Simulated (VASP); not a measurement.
Set up this calculation in VASP 6.6.1, as the native input.

- Task: relaxation of cell and atoms
- Functional: RPBE
- Dispersion: D3(BJ)
- Potentials or basis: VASP PAW PBE potentials, release 64 (As, Ga_d)
- Cutoff: 600 eV
- k mesh: 8 × 8 × 4
- Occupations: fermi-dirac, width 0.05 eV
- Spin: no spin polarisation
- Further INCAR settings: ALGO = Normal; EDIFF = 1e-06; IBRION = 2; EDIFFG = -0.01; NSW = 60; ISIF = 3

The structure of GaAs lies in POSCAR:

```
GaAs
1.0
    3.9935904432      0.0000000000      0.0000000000
   -1.9967952216      3.4585507761      0.0000000000
    0.0000000000      0.0000000000      6.5861091900
As Ga
2 2
Direct
    0.6666666667      0.3333333333      0.8740159000
    0.3333333333      0.6666666667      0.3740159000
    0.6666666667      0.3333333333      0.4999841000
    0.3333333333      0.6666666667      0.9999841000
```

Measurements of this composition are mostly on another form, of space group No. 216.

These files were run (other wordings do the same):

INCAR

```
SYSTEM = GaAs
PREC     = Accurate       ! precision mode
ENCUT    = 600            ! plane-wave cutoff, eV
EDIFF    = 1E-6           ! SCF threshold, eV
ISMEAR   = -1             ! smearing method
SIGMA    = 0.05           ! smearing width, eV
LREAL    = .FALSE.        ! projectors in reciprocal space
LASPH    = .TRUE.         ! aspherical terms in the spheres
NELM     = 60             ! most SCF steps
ALGO     = Normal         ! electronic algorithm
ISIF     = 3              ! what is computed and relaxed
LWAVE    = .FALSE.        ! write WAVECAR
LCHARG   = .FALSE.        ! write CHGCAR
GGA      = RP             ! functional
IVDW     = 12             ! dispersion correction
IBRION   = 2              ! ionic algorithm
NSW      = 60             ! ionic steps
EDIFFG   = -0.01          ! ionic threshold
```

KPOINTS

```
regular mesh
0
G
  8 8 4
  0 0 0
```

Potentials or basis: VASP PAW PBE potentials, release 64 (As, Ga_d).

The run is started by

```bash
$ cat potpaw_PBE.64/As/POTCAR potpaw_PBE.64/Ga_d/POTCAR > POTCAR
$ mpirun -np 1 vasp_std > vasp.out
```

It gave:

```yaml
Relaxed_volume: 20.76 Å³/atom
Relaxed_cell: a = 3.877 Å, b = 3.877 Å, c = 6.378 Å, α = 90.00°, β = 90.00°, γ = 120.00°
Space_group_after_relaxing_to_0.05_Å: P6_3mc (No. 186)
Energy_gained_by_relaxing: 40.6 meV/atom
Ionic_steps: 3
Pressure_after_relaxing: 0.0 GPa
Band_gap_on_the_k_mesh: 0.98 eV, direct
Dispersion_energy_per_atom: -1.525 eV
```

Caveat: the PAW data sets were made with another functional, which shifts forces and pressure a little.

It took 2.2 min on 1 thread of Intel(R) Xeon(R) Platinum 8488C (Sapphire Rapids), on a shared host, peak memory 0.28 GiB.
